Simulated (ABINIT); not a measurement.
**Li3BrO in ABINIT: convergence with cutoff**

The system is Li3BrO.

```
Br O Li
1.0
     4.05600    0.00000    0.00000
     0.00000    4.05600    0.00000
     0.00000    0.00000    4.05600
Br O Li
1 1 3
Cartesian
  2.0280 2.0280 2.0280
  0.0000 0.0000 0.0000
  0.0000 0.0000 2.0280
  0.0000 2.0280 0.0000
  2.0280 0.0000 0.0000
```

| Property | Result |
| --- | --- |
| Program | ABINIT 10.8.3 (patched build) |
| Task | single point |
| Functional | PBEsol |
| Potentials or basis | PseudoDojo NC SR PBEsol v0.4.1 standard |
| Cutoff | 463 eV |
| k mesh | 7 × 7 × 7 |
| Occupations | cold (ABINIT), width 0.05 eV |
| Spin | no spin polarisation |

These are the settings of the first run; the series varies cutoff, with any setting tied to it.

Hardware: 1 thread of Arm Neoverse V2 (shared host).

Question: The values tried are 17 Ha, 21 Ha, 25 Ha, 29.5 Ha, 35.5 Ha, 42 Ha, 48.5 Ha, 56.5 Ha, 67 Ha, loosest first. From which on does the pressure stay within 0.1 GPa of the tightest run that finished?

Answer: From 42 Ha on.

```csv
cutoff,energy less the tightest run (meV/atom),pressure (GPa),gap on the mesh (eV),SCF cycles,CPU time (s),peak memory (GiB)
17 Ha,2315.34,-85.56,4.010,10,11,0.06
21 Ha,763.40,-41.58,3.994,10,15,0.07
25 Ha,214.29,-18.45,4.007,11,22,0.07
29.5 Ha,41.43,-7.88,3.998,11,29,0.08
35.5 Ha,2.81,-4.39,3.996,11,41,0.1
42 Ha,0.20,-4.01,3.995,12,55,0.11
48.5 Ha,0.10,-4.00,3.995,12,68,0.12
56.5 Ha,0.06,-4.00,3.995,12,86,0.14
67 Ha,0.00,-4.00,3.995,12,110,0.18
```

Against the tightest run, the energy stays within 1 meV/atom from 42 Ha on; the gap on the mesh stays within 0.01 eV from 29.5 Ha on. The tightest run that finished is the yardstick and may itself not be fully converged.

Caveat, for the tightest run too: an odd mesh through Γ misses points on the zone boundary, where band edges often lie.
